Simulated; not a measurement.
## Gradients around a point defect in TlCl with a Tl vacancy

Defect: a Tl vacancy, cell charge -1, 31 atoms; a supercell of TlCl (CsCl type, Pm-3m) built from a COD entry, with the ions relaxed around the defect (PBE).

```cif
data_Tl15Cl16
_symmetry_space_group_name_H-M 'Fm-3m'
_symmetry_Int_Tables_number 225
_cell_length_a 15.3360
_cell_length_b 15.3360
_cell_length_c 15.3360
_cell_angle_alpha 90.000
_cell_angle_beta 90.000
_cell_angle_gamma 90.000
loop_
_atom_site_label
_atom_site_type_symbol
_atom_site_symmetry_multiplicity
_atom_site_Wyckoff_symbol
_atom_site_fract_x
_atom_site_fract_y
_atom_site_fract_z
Tl1 Tl 24 d 0.0000 0.2500 0.2500
Tl4 Tl 8 c 0.2500 0.2500 0.2500
Tl7 Tl 24 e 0.2353 0.5000 0.5000
Tl11 Tl 4 b 0.5000 0.5000 0.5000
Cl16 Cl 32 f 0.1262 0.1262 0.1262
Cl20 Cl 32 f 0.3746 0.3746 0.3746
```

One atom of each set is listed; the run and its k-mesh use a cell of 31 atoms with edges of 10.84, 10.84, 10.84 Å.

The vacancy sits at fractional position (0.0000, 0.0000, 0.0000).

Computed with an electronic-structure code: DFT, PBE, plane waves and PAW, scalar-relativistic, 420 eV cutoff, Γ-centred 2×2×2 k-points, Fermi–Dirac smearing 0.01 eV, cell charge -1.

V_zz is the principal component of the electric field gradient with the largest magnitude, η = (V_xx − V_yy)/V_zz and C_Q = eQV_zz/h.

Moments used: Q(35Cl) = -81.12 mb. A dash for C_Q marks nuclei without such a moment.

Question: What gradients do the nuclei at and around the defect feel?

Answer: The run is not spin-polarised.

| site | atoms alike | distance (Å) | V_zz (10²¹ V/m²) | η | C_Q (MHz) |
| --- | --- | --- | --- | --- | --- |
| Cl16 | 8 | 3.35 | -1.89 | 0.00 | 3.70 |
| Tl7 | 6 | 3.61 | 0.82 | 0.00 | – |
| Tl1 | 6 | 5.42 | 1.17 | 0.31 | – |
| Cl20 | 8 | 6.36 | 0.011 | 0.00 | -0.021 |
| Tl4 | 2 | 6.64 | 0.00 | – | – |
| Tl11 | 1 | 7.67 | 0.00 | – | – |

In the pure host every site is cubic and has no gradient, so all of these come from the defect and its images; values under about 0.05 can also be noise of the relaxation.

The defect repeats with the cell of 31 atoms, so it feels its images. Tl1, Cl20, Tl4 and Tl11 lie about as near to a second image as to the first, so V_zz and η there (zeros too) aren't those beside a lone defect. A uniform background compensates the cell's charge. Spin–orbit coupling is left out, which by the program's warning shifts gradients at and beside Tl by some per cent, and by up to a factor of two.

Run time: the run behind this (31 atoms in its input) needed 2.7 min on one thread of Arm Neoverse V1. The command was `dft run input.yaml --threads 1 --pin off --max-ram 3072MiB --backend cpu --events-out ev --progress --plain --runs-dir out`. The machine was shared with other jobs. The program was a development build.
